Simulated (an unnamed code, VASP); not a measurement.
# Cross-check of Ga80O119 (V_O) between VASP and the unnamed code

Aim: how closely do two programs agree when they are given the same cell, functional and k mesh? Of the first pair: The structure shown is the start of the unnamed-code relaxation below; VASP solves that cell, so the two are compared at the walk's first step.

Calculated with the unnamed code; plane waves, with VASP 6.6.1 beside it; PBEsol.

## Step 1: Starting point

The cell holds 199 atoms: 80 Ga and 119 O. Cell: a = 15.236 Å, b = 11.621 Å, c = 12.650 Å, α = 103.3°, β = 103.9°, γ = 90.0°. It derives from Ga2O3 (Ga2O3 (C2/m)). Nearest the centre at fractional (0.501, 0.372, 0.504): Ga40 at 1.83 Å, Ga56 at 1.83 Å, Ga33 at 1.96 Å, O130 at 2.83 Å, O131 at 2.86 Å, O110 at 2.86 Å, O134 at 2.88 Å, O107 at 2.93 Å.

## Step 2: unnamed code: relaxation, PBEsol

The unnamed code runs on its PAW soft_1 files.

The two programs are compared at the cell with which this relaxation starts, whose forces are those of its first step.

File input.yaml:

```yaml
crystal:
  lattice:
    - [0.0, 3.0472982, 0.0]
    - [-1.38022688, 0.0, 5.64395761]
    - [6.1389791, -1.5236491, 0.00393443]
  atoms:
    - { symbol: Ga, position: [0.341276, 0.68544, 0.682553] }
    - { symbol: Ga, position: [0.658724, 0.31456, 0.317447] }
    - { symbol: Ga, position: [0.909492, 0.204603, 0.818985] }
    - { symbol: Ga, position: [0.090508, 0.795397, 0.181015] }
    - { symbol: O, position: [0.503788, 0.744085, 0.007577] }
    - { symbol: O, position: [0.496212, 0.255915, 0.992423] }
    - { symbol: O, position: [0.826787, 0.437239, 0.653575] }
    - { symbol: O, position: [0.173213, 0.562761, 0.346425] }
    - { symbol: O, position: [0.165274, 0.109527, 0.330548] }
    - { symbol: O, position: [0.834726, 0.890473, 0.669452] }
  supercell: [5, 2, 2]
  defects: [{ vacancy: 94 }]
basis:
  ecutwfc: 420
  xc_grid: 2
hamiltonian:
  xc: pbesol
  pseudopotentials: { kind: paw, paw: { folder: soft_1 }, xc_functional: pbe }
kpoints:
  mp_grid: { grid: [1, 1, 1] }
scf:
  occupations: { method: fixed }
  max_iter: 60
output:
  forces: true
  charged_corrections:
    epsilon: [4.1, 4.2, 4.21]
    static_epsilon: [[11.09, 0.0, -0.77], [0.0, 10.92, 0.0], [-0.77, 0.0, 13.61]]
    defect_position: [0.500758, 0.372043, 0.503789]
relax:
  f_tol: 0.02
  max_steps: 60
  random_displacement: { amplitude: 0.04, seed: 8297 }
checkpoint:
  write: "../q0.relax.run"
  compress: false
  write_wavefunctions: true
  write_every: 100000
```

The run is started by

```bash
dft run input.yaml --threads 32 --pin off --max-ram 84787MiB --backend cuda --events-out ev --progress --plain --runs-dir out --max-vram 78GiB
```

Numbers of over 12 decimals in the logs are rounded to 6 here.

Log:

```text
Engine: dft, aarch64-unknown-linux-gnu
Pseudopotentials: kind: paw
Pseudopotential: Ga, paw, valence charge 13, recommended cutoff 420 eV (normal), soft_1/Ga.paw
Pseudopotential: O, paw, valence charge 6, recommended cutoff 420 eV (normal), soft_1/O.paw
Functional definition: PBEsol
  exchange = pbesol_x
  correlation = pbesol_c
[...]
Crystal: 199 atoms, lattice volume = 2111.995 Å³
Basis set: ecut = 420 eV, 41263 PW (Γ), exchange–correlation on 216×160×180 points (8 copies of the dense FFT grid, shifted against one another)
Bands: 1076, of which v1, the nominal top of the filled ones, is band 877 counted from 1 (876 counted from 0)
Symmetry: 1 space group operations
k-points: 1
Non-local potential: Ga, projectors of the file, l = 0: 2, l = 1: 2, l = 2: 3, l = 3: 1
Non-local potential: O, projectors of the file, l = 0: 2, l = 1: 2, l = 2: 1
PAW form: soft (Blöchl's): semilocal exchange-correlation on the pseudo side does not see the compensation charge
PAW frozen core: Ga, regenerated for the run's functional, and the local potential with it (the file was generated under x = pbe(κ = 0.804, μ = 0.219515), c = pbe(β = 0.066725))
PAW frozen core: O, regenerated for the run's functional, and the local potential with it (the file was generated under x = pbe(κ = 0.804, μ = 0.219515), c = pbe(β = 0.066725))
PAW one-centre angular grid: Ga, 590 points (default); XC on 64 Gauss nodes
PAW one-centre angular grid: O, 110 points (default); XC on 64 Gauss nodes
Initial density: superposition of atomic densities (chi_scale 0.1, normalization cell, long waves kept (reshape's long-wave potential 0.30 eV rms))
Initial wavefunctions: pseudopotential atomic-orbital guess
[...]
Functional: x = pbesol(κ = 0.804, μ = 0.123457), c = pbesol(β = 0.046)
SCF iter   1: F=—  HF=-366316.056208 eV  |Δ(HF+E_count)|=         —  Δρ=1.16e-1  dr2=1.30e2  Hψ=2763
preconditioner: auto → Resta (q_TF=auto, 2.645 Å⁻¹)  ε∞=4.3  [insulator: Δε(μ)=2.253 eV  Ē_g=18.637 eV  n_scr=654 (ndim 8)  ℏωp=33.8 eV  f_vac=0.000  ε∞_Penn≈4.3]
SCF iter   2: F=—  HF=-366283.340017 eV  |Δ(HF+E_count)|=    3.27e1  Δρ=5.22e-2  dr2=2.77e1  Hψ=1932
[...]
SCF iter   9: F=-366271.437698 eV  HF=-366271.437698 eV  |Δ(HF+E_count)|=   1.79e-5  Δρ=2.13e-5  dr2=9.41e-6  Hψ=3712
SCF 1 converged in 9 iterations: F = -366271.437698 eV  dr2 = 9.41e-6
  greatest PAW one-centre occupation: 0.998 electrons in one spin orbital (limit 2), on the Ga atom at site 41 (counted from 0), in its partial waves of l = 2
relax step   1: F+E_penalty+E_count = -366271.43769789 eV  Δ(F+E_penalty+E_count) = +0.000e0 eV  max|allowed force component| = 2.161e0 eV/Å  Δτ_max = 0.0000 Å  (9 SCF iters, dr2 threshold 1.00e-5 eV, accepted)
[...]
relax step   2: F+E_penalty+E_count = -366273.50797079 eV  Δ(F+E_penalty+E_count) = -2.070e0 eV  max|allowed force component| = 8.758e-1 eV/Å  Δτ_max = 0.1989 Å  (6 SCF iters, dr2 threshold 1.00e-4 eV, accepted)
[...]
relax step   3: F+E_penalty+E_count = -366274.28599851 eV  Δ(F+E_penalty+E_count) = -7.780e-1 eV  max|allowed force component| = 1.087e0 eV/Å  Δτ_max = 0.1458 Å  (7 SCF iters, dr2 threshold 4.79e-5 eV, accepted)
[...]
relax step   4: F+E_penalty+E_count = -366274.26614881 eV  Δ(F+E_penalty+E_count) = +1.985e-2 eV  max|allowed force component| = 7.167e-1 eV/Å  Δτ_max = 0.1206 Å  (6 SCF iters, dr2 threshold 1.00e-4 eV, rejected (line search))
[...]
relax step   5: F+E_penalty+E_count = -366274.37121358 eV  Δ(F+E_penalty+E_count) = -8.522e-2 eV  max|allowed force component| = 2.685e-1 eV/Å  Δτ_max = 0.0603 Å  (9 SCF iters, accepted)
[...]
relax step   6: F+E_penalty+E_count = -366274.38679807 eV  Δ(F+E_penalty+E_count) = -1.558e-2 eV  max|allowed force component| = 4.982e-2 eV/Å  Δτ_max = 0.0293 Å  (6 SCF iters, dr2 threshold 4.51e-6 eV, accepted)
[...]
relax step   7: F+E_penalty+E_count = -366274.38828125 eV  Δ(F+E_penalty+E_count) = -1.483e-3 eV  max|allowed force component| = 1.892e-2 eV/Å  Δτ_max = 0.0045 Å  (6 SCF iters, accepted)
[...]
NSCF: frozen V_eff on 1 k-points
the band table was solved once a step of the walk had ended and its energy, with any forces and stress, was formed, with the checks that follow a solve (4273 applications of the Hamiltonian). They found nothing against the state; the energy, forces and stress were not computed again (output.eigenvalues in the input reference)
SCF converged after 6 iterations
Free energy (F): -366274.388281 eV
Harris-Foulkes:  -366274.388281 eV  (|F-HF|=4.13e-8)
Internal energy: -366274.388281 eV  (E = F + TS)
E sigma→0 (E₀):  -366274.388281 eV
Fermi energy:    8.408627 eV
--- Per-component energies (eV) ---
  E_band       = -2407.751150
  E_kinetic    = 29019.674447
  E_local      = -140280.247429  (includes V_loc(G=0)·N_el)
  E_nonlocal   = -611.799157
  E_hartree    = 81821.374258
  E_xc         = -13324.392664
  E_vxc        = -15158.269635  (∫ρ·V_xc dr)
  E_paw        = -175601.330091  (= ΣΔE_a)
  E_vpaw       = -39019.941140  (= ΣTr[D̂ρ^β])
  E_aug_tail   = 0.073123  (compensation charges beyond the density's cutoff)
  E_ewald      = -147370.978359
  E_core_change = 73.237591  (= ΣΔE_core)
  E_smearing   = -0.000000  (= −TS)
  E_closure    = -0.000000  (closes the sum)
  Σ components = -366274.388281   (vs F -366274.388281, Δ=0.00e0)
--- Forces (eV/Å), atoms counted from 1 ---
  atom   1  Ga     0.00170347    -0.00412523    -0.00670348
  atom   2  Ga    -0.00496855    -0.00264632     0.00175233
  atom   3  Ga     0.00022846     0.00021319    -0.00291803
  atom   4  Ga     0.00722067     0.00034011     0.00180284
  atom   5  O     -0.00448884     0.00034016    -0.00244043
  atom   6  O     -0.00145245    -0.00316635     0.00018539
  [... 193 more lines of this table ...]
  max |Σ_I F_I| component: 5.43e-5 eV/Å
--- Band table (eV) ---
  k-point 0: bands = ["-10.9606", "-10.7049", "-10.6655", "-10.6531", "-10.5995", "-10.5439", "-10.4494", "-10.4332", "-10.4257", "-10.4148", "-10.4111", "-10.3160", "-10.3088", "-10.2196", "-10.1389"
--- Relaxed structure (7 steps of the walk, 6 accepted, 0 SCFs on fresh bases) ---
  F+E_penalty+E_count = -366274.38828125 eV   max|allowed force component| = 1.892e-2 eV/Å
  atoms:
    - { symbol: Ga, position: [0.069099, 0.342804, 0.342846] }
    - { symbol: Ga, position: [0.131929, 0.157388, 0.159284] }
    - { symbol: Ga, position: [0.181797, 0.101383, 0.409470] }
    - { symbol: Ga, position: [0.018199, 0.397158, 0.090678] }
    - { symbol: O, position: [0.100762, 0.371351, 0.00389977] }
    - { symbol: O, position: [0.099173, 0.127212, 0.495893] }
  [... 193 more lines of this table ...]
```

The job ended after 13 s (1 × NVIDIA GB200 (shared by up to 2 runs) with 32 threads of Arm Neoverse V2, shared host; peak memory 2.2 GiB).

## Step 3: VASP: single point, PBEsol, start cell, pair 1

The same cell, functional and mesh now go to VASP, with its own data sets.

Lines of VASP's logs that name or quote its potential files are left out.

File INCAR:

```
SYSTEM = Ga80O119
PREC = Accurate
ENCUT = 520
EDIFF = 1E-06
NELM = 120
ISMEAR = 0
SIGMA = 0.01
LREAL = Auto
ALGO = Normal
GGA = PS
NBANDS = 1017
LORBIT = 11
LWAVE = .FALSE.
LCHARG = .FALSE.
ISIF = 2
LASPH = .TRUE.
GGA_COMPAT = .FALSE.
EFERMI = MIDGAP
```

File POSCAR:

```
Ga80O119
1.0
    0.0000000000     15.2364910042      0.0000000000
   -2.7604537593      0.0000000000     11.2879152185
   12.2779581966     -3.0472982008      0.0078688676
Ga O
80 119
Direct
    0.0706498902      0.3420738287      0.3430765050
    0.1311141083      0.1539479068      0.1587369860
[... 14 atom lines left out ...]
    0.2692917051      0.3400365706      0.3426184682
    0.3313227681      0.1594385672      0.1615189399
    0.3793074847      0.1027449731      0.4096465118
[... 2 atom lines left out ...]
    0.3311672719      0.1577652816      0.6556060573
[... 1 atom line left out ...]
    0.2205762953      0.3979793905      0.5899681029
[... 2 atom lines left out ...]
    0.3829283932      0.6050527242      0.4087178004
[... 2 atom lines left out ...]
    0.3318239850      0.6537808700      0.6579051444
[... 2 atom lines left out ...]
    0.4694278999      0.3397725444      0.3401157041
    0.5306831127      0.1539488151      0.1574340419
    0.5803479811      0.0992910598      0.4080555007
[... 1 atom line left out ...]
    0.4669656265      0.3395128486      0.8397332320
    0.5294826594      0.1587384870      0.6574537984
[... 1 atom line left out ...]
    0.4181849777      0.4002834565      0.5889386375
[... 2 atom lines left out ...]
    0.5809913832      0.6054950387      0.4096317136
[... 2 atom lines left out ...]
    0.5304352272      0.6566136696      0.6609039991
[... 2 atom lines left out ...]
    0.6690550575      0.3449996894      0.3396619880
[... 3 atom lines left out ...]
    0.6690692231      0.3423444561      0.8444422008
    0.7314550936      0.1584737795      0.6559282424
[... 1 atom line left out ...]
    0.6164597582      0.3982433600      0.5925523009
[... 5 atom lines left out ...]
    0.7341262652      0.6559057393      0.6597674739
[... 9 atom lines left out ...]
    0.8186338865      0.3974452638      0.5936760132
[... 33 atom lines left out ...]
    0.2994593792      0.1314761143      0.4967384345
    0.3636983252      0.2183266444      0.3237248851
[... 2 atom lines left out ...]
    0.3651563021      0.4454632492      0.3365934820
    0.3019334311      0.3742981281      0.5025455028
[... 6 atom lines left out ...]
    0.3008298332      0.6257228988      0.4947303966
[... 11 atom lines left out ...]
    0.4966409621      0.1268704802      0.4952142691
    0.5647713370      0.2205373653      0.3295159614
    0.4335030135      0.2780534841      0.1723050162
    0.4319736841      0.0572013215      0.1672836452
    0.5678589556      0.4486533066      0.3354374270
[... 1 atom line left out ...]
    0.5679911499      0.2185073330      0.8270250824
    0.4352504052      0.2821314791      0.6765628917
    0.4308538156      0.0538438347      0.6627839324
    0.5673780730      0.4486595672      0.8347889629
[... 1 atom line left out ...]
    0.5009557439      0.6253673442      0.4964422861
[... 7 atom lines left out ...]
    0.4368758530      0.7798333123      0.6745171849
    0.4356781286      0.5553507647      0.6668877655
[... 2 atom lines left out ...]
    0.6991763946      0.1312093631      0.4981445027
[... 1 atom line left out ...]
    0.6319222070      0.2808885545      0.1720465107
[... 2 atom lines left out ...]
    0.6991553011      0.3722582019      0.5059148641
[... 2 atom lines left out ...]
    0.6361842698      0.2787681291      0.6721416051
    0.6338247833      0.0514508517      0.6642820872
[... 2 atom lines left out ...]
    0.7016773617      0.6279370826      0.4955539987
[... 8 atom lines left out ...]
    0.6304845104      0.5555292800      0.6649731787
[... 24 atom lines left out ...]
    0.9643949773      0.9454751819      0.8331955816
```

File KPOINTS:

```
Automatic mesh
0
Gamma
1 1 1
0 0 0
```

The projector-augmented-wave data sets are Ga_d and O (PBE family, release 64).

The run is started by

```bash
export OMP_NUM_THREADS=3
mpirun -np 1 vasp_gam
```

Log:

```text
[banner, memory and clock lines left out]
running    1 mpi-ranks, on    1 nodes
[...]
Offloading initialized ...    1 GPUs detected
[...]
|                                                                             |
|               ----> ADVICE to this user running VASP <----                  |
|                                                                             |
|     You enforced a specific xc type in the INCAR file but a different       |
|     [... a line on the potential file left out ...]
|     I HOPE YOU KNOW WHAT YOU ARE DOING!                                     |
|                                                                             |

 LDA part: xc-table for (Slater+PW92), standard interpolation
 POSCAR, INCAR and KPOINTS ok, starting setup
[...]
entering main loop
       N       E                     dE             d eps       ncg     rms          rms(c)
DAV:   1     0.535918328058E+05    0.53592E+05   -0.63618E+05  2226   0.351E+03
DAV:   2     0.130156166791E+05   -0.40576E+05   -0.38999E+05  2034   0.998E+02
DAV:   3     0.775750941330E+03   -0.12240E+05   -0.11421E+05  2658   0.385E+02
DAV:   4    -0.127654201755E+04   -0.20523E+04   -0.20080E+04  2580   0.163E+02
[...]
DAV:  20    -0.126521105272E+04    0.26094E-05   -0.18667E-05  2740   0.374E-02    0.554E-03
DAV:  21    -0.126521105491E+04   -0.21844E-05   -0.21944E-05  2388   0.170E-02    0.423E-03
DAV:  22    -0.126521105480E+04    0.10978E-06   -0.61082E-06  1676   0.818E-03
   1 F= -.12652111E+04 E0= -.12652111E+04  d E =0.000000E+00
```

OUTCAR, selected parts (step 3):

```text
  FREE ENERGIE OF THE ION-ELECTRON SYSTEM (eV)
  ---------------------------------------------------
  free  energy   TOTEN  =     -1265.2110547991 eV

  energy  without entropy=    -1265.2110547991  energy(sigma->0) =    -1265.21105480
```

The run ends at a pressure of 0.65 GPa, with forces up to 2.3 eV/Å.

## Step 4: Side by side

Known differences besides the potentials themselves: fixed occupations in the unnamed code, narrow Gaussian smearing in VASP; the cutoff is 420 eV in the unnamed code and 520 eV in VASP (PREC = Accurate, projectors in real space); the unnamed code makes its cores anew for this functional, VASP keeps those of its PBE data sets. Total energies have different zeros and are not compared.

Forces on 10 of the 199 atoms, those with the largest forces and the largest differences (eV/Å; atoms numbered as in POSCAR):

```csv
atom,"unnamed code x, y, z","VASP x, y, z"
Ga14,"-0.967, -1.119, 0.018","-0.968, -1.120, -0.002"
Ga33,"-0.442, -0.183, 0.558","-0.414, -0.187, 0.576"
Ga39,"-1.120, -1.085, -0.769","-1.131, -1.089, -0.764"
Ga40,"-0.047, 2.161, -0.621","-0.055, 2.182, -0.618"
Ga48,"-0.109, 1.169, -1.222","-0.108, 1.164, -1.231"
Ga61,"0.128, -1.500, 0.032","0.148, -1.507, 0.035"
O153,"-1.353, 0.011, -0.561","-1.358, 0.003, -0.566"
O159,"0.587, 1.494, 0.179","0.593, 1.498, 0.183"
O191,"0.234, -0.065, -0.131","0.213, -0.064, -0.104"
O198,"0.321, 0.127, 0.713","0.319, 0.123, 0.674"
```

The forces differ by 10 meV/Å r.m.s., which is 2.2 % of the r.m.s. force of 0.476 eV/Å (both taken over all components).

(Continued in part 2 of 2.)

[Lines on the potential files, build, host, timing and source positions are cut from VASP's logs without a mark.]

[Logs are printed without paths, hosts, clocks, repeated set-up lines and the standing remarks that a program may print on its own settings, such as how far it seeks lower states.]

[Hosts, paths, dates, database ids (printed as entryN), source tags and the programs' standing remarks are cut or masked in the printed files.]

[VASP runs that did not converge can be left out without a line of their own.]
